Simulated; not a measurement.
**CdO under changes of volume**

One of the cells (16.468 Å³/atom); the others are scaled copies at fixed shape and fractional positions:

```xyz
4
Lattice="3.6439 0.0000 0.0000 -1.8219 3.1557 0.0000 0.0000 0.0000 5.7285" Properties=species:S:1:pos:R:3 pbc="T T T"
Cd    0.0000    2.1038    5.7208
Cd    1.8219    1.0519    2.8566
O     0.0000    2.1038    2.2126
O     1.8219    1.0519    5.0768
```

Measurements of this composition are mostly on another form, of space group No. 225.

```yaml
Program: an electronic-structure code
Functional: PBEsol
Potentials_or_basis: built-in PAW
Cutoff: "420 eV (not typed: the program's choice for these potentials)"
k_mesh: 8 × 8 × 5
Occupations: fermi-dirac, width 0.05 eV
Spin: no spin polarisation
```

```csv
volume (Å³/atom),energy over the lowest point (meV/atom),pressure (GPa),largest force (eV/Å)
15.480,8.40,4.5,0.023
15.809,1.75,2.0,0.014
16.139,0.00,-0.3,0.005
16.468,?,?,?
16.797,9.27,-4.1,0.010
17.127,19.31,-5.7,0.017
17.456,32.46,-7.1,0.024
```

**Question.** What does the run at 16.468 Å³/atom give?

**Answer.** Energy over the lowest point 2.66 meV/atom; pressure -2.3 GPa; largest force 0.003 eV/Å.

Worked out: A Birch-Murnaghan fit of order 3 (a polynomial in V^(-2/3)) to the other rows has its minimum at 16.10 Å³/atom with B0 = V·E''(V) = 106 GPa and B' = 4.7 at fixed shape and positions, which overstates the stiffness. It gives 2.68 meV/atom at 16.468 Å³/atom, against the run's 2.66, and -dE/dV = -2.3 GPa, against -2.3.

Energies are extrapolated to zero smearing.

Caveats: the PAW data sets come from PBE, with cores solved anew for the run's functional, which leaves a small shift of forces and pressure.

Timing: 7 timed runs behind this (PBEsol single point; inputs of 4 atoms) took 2.2 to 3.4 s of wall time each (median 2.4 s), on 2 threads of Arm Neoverse V2. Launch command: `dft run input.yaml --threads 2 --pin off --max-ram 5632MiB --backend cpu --events-out ev --progress --plain --runs-dir out`. The hosts were shared with other jobs. The program was a development build.
